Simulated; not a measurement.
CrAgO2: the effect of functional

Crystal: CrAgO2.

```xyz
4
Lattice="1.5121 0.8730 6.2512 -1.5121 0.8730 6.2512 0.0000 -1.7461 6.2512" Properties=species:S:1:pos:R:3 pbc="T T T"
Ag    0.0000    0.0000    0.0000
Cr    0.0000    0.0000    9.3768
O     0.0000    0.0000   16.6551
O     0.0000    0.0000    2.0985
```

The cell isn't the ideal one: volume scaled by 1.04.

Alike in all runs:

| Item | Value |
| --- | --- |
| Program | unnamed code |
| Task | single point |
| Potentials or basis | built-in PAW |
| k mesh | 10 × 10 × 10 |
| Occupations | fermi-dirac, width 0.05 eV |
| Spin | collinear spin, ferromagnetic start |
| Starting moments | [0.0, 3.0, 0.0, 0.0] μB |

Task: One run gave: gap on the mesh 0.49 eV; pressure -9.3 GPa; largest force 0.80 eV/Å. Which functional did it use?
A. LDA
B. r2SCAN
C. PBEsol

Result: C.

```csv
functional,cutoff,gap on the mesh (eV),pressure (GPa),largest force (eV/Å)
LDA,420 eV (not typed: the program's choice for these potentials),0.34,-15.2,0.90
PBEsol,420 eV (not typed: the program's choice for these potentials),0.49,-9.3,0.80
r2SCAN,500 eV (not typed: the program's choice for these potentials),1.42,-6.1,0.72
```

Caveats: a cell with one magnetic atom can't hold antiferromagnetic order, which such compounds often take; the PAW data sets come from PBE, with cores solved anew for the run's functional, which leaves a small shift of forces and pressure; the magnetic or orbital state may not be the lowest (some runs).

A k mesh can miss the band edges.

Wall time of the runs with 4 atoms in the input: LDA single point, 11 s; PBEsol single point, 12 s; r2SCAN single point, 19 s. They ran on 2 threads of AMD EPYC 7R43 (Zen 3). Launch command: `dft run input.yaml --threads 2 --pin off --max-ram 5632MiB --backend cpu --events-out ev --progress --plain --runs-dir out`. Each time covers all that its run computed. The hosts were shared with other jobs. The program was a development build.
